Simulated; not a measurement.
Write the native input for the program that does the following.

- Task: relaxation of cell and atoms
- Functional: PBEsol
- Potentials or basis: built-in PAW
- Cutoff: 420 eV (not typed: the program's choice for these potentials)
- k mesh: 11 × 11 × 6
- Occupations: fermi-dirac, width 0.05 eV
- Spin: no spin polarisation
- Target pressure: 30 GPa
- Target pressure (GPa): 30

Crystal: TiAl.

```
Ti Al
1.0
     2.86726    0.00000    0.00000
    -1.43363    2.48312    0.00000
     0.00000    0.00000    4.67808
Ti Al
1 1
Direct
  0.00000 0.00000 0.00000
  0.33333 0.66667 0.50000
```

The cell comes from a database or a generator and needn't be the stable form of this composition.

These files were run (other wordings do the same):

input.yaml

```yaml
crystal:
  lattice:
    - [2.8672622327, 0.0, 0.0]
    - [-1.4336311163, 2.4831219328, 0.0]
    - [0.0, 0.0, 4.678083]
  atoms:
    - { symbol: Ti, position: [0.0, 0.0, 0.0] }
    - { symbol: Al, position: [0.3333333333, 0.6666666667, 0.5] }
hamiltonian:
  xc: pbesol
  pseudopotentials: { kind: paw }
kpoints:
  mp_grid: { grid: [11, 11, 6] }
scf:
  occupations: { method: fermi_dirac, width: 0.05 }
output:
  forces: true
  stress: true
  eigenvalues: true
relax:
  f_tol: 0.01
  max_steps: 40
  cell: { stress_tol: 0.05, p_target: 30.0 }
```

Potentials or basis: built-in PAW.

Command:

```console
$ dft run input.yaml --threads 2 --pin off --max-ram 5632MiB --backend cpu --events-out ev --progress --plain --runs-dir out
```

It gave:

| Quantity | Value |
| --- | --- |
| Relaxed volume | 13.38 Å³/atom |
| Relaxed cell | a = 2.651 Å, b = 2.651 Å, c = 4.399 Å, α = 90.00°, β = 90.00°, γ = 120.00° |
| Space group after relaxing (to 0.05 Å) | P-6m2 (No. 187) |
| Energy change on relaxing (the enthalpy is what falls) | +225.5 meV/atom |
| Ionic steps | 7 |
| Pressure after relaxing | 30.0 GPa |
| Band gap on the k mesh | none (metal or under the smearing width) |

Caveat: the volume moved by over 15 %; the plane-wave basis is chosen anew once the cell has moved, so the energies of steps on either side of that aren't comparable; the PAW data sets come from PBE, with cores solved anew for the run's functional, which leaves a small shift of forces and pressure.

It took 11 s on 2 threads of Arm Neoverse V1, with other jobs on the host, peak memory 0.33 GiB.
